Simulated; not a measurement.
Zr:

```
CELL_PARAMETERS angstrom
-1.81000 1.81000 1.81000
1.81000 -1.81000 1.81000
1.81000 1.81000 -1.81000
ATOMIC_POSITIONS crystal
Zr 0.00000 0.00000 0.00000
```

This isn't the form of Zr at room conditions, which is hcp.

Base run:

```yaml
Program: an electronic-structure code
Functional: PBE
Potentials_or_basis: built-in PAW
Cutoff: 300 eV
Density_cutoff: 1200 eV
k_mesh: 10 × 10 × 10
Occupations: fermi-dirac, width 0.05 eV
Spin: no spin polarisation
```

Its results: band gap on the k mesh none (metal or under the smearing width); pressure -3.4 GPa.

Task: The run is repeated on the same cell with these changes: cutoff from 300 eV to 420 eV (not typed: the program's choice for these potentials); k mesh from 10 × 10 × 10 to 4 × 4 × 4. What comes out?

Result: Band gap on the k mesh none (metal or under the smearing width); pressure -2.0 GPa.

Caveats: some runs use coarse meshes; the cutoff lies under the one recommended for these potentials (some runs).

Timing: of two timed runs behind this (PBE single point), the shorter needed 0.36 s of wall time and the longer 0.41 s, on 2 threads of Arm Neoverse V1. The hosts were shared with other jobs. The program was a development build.
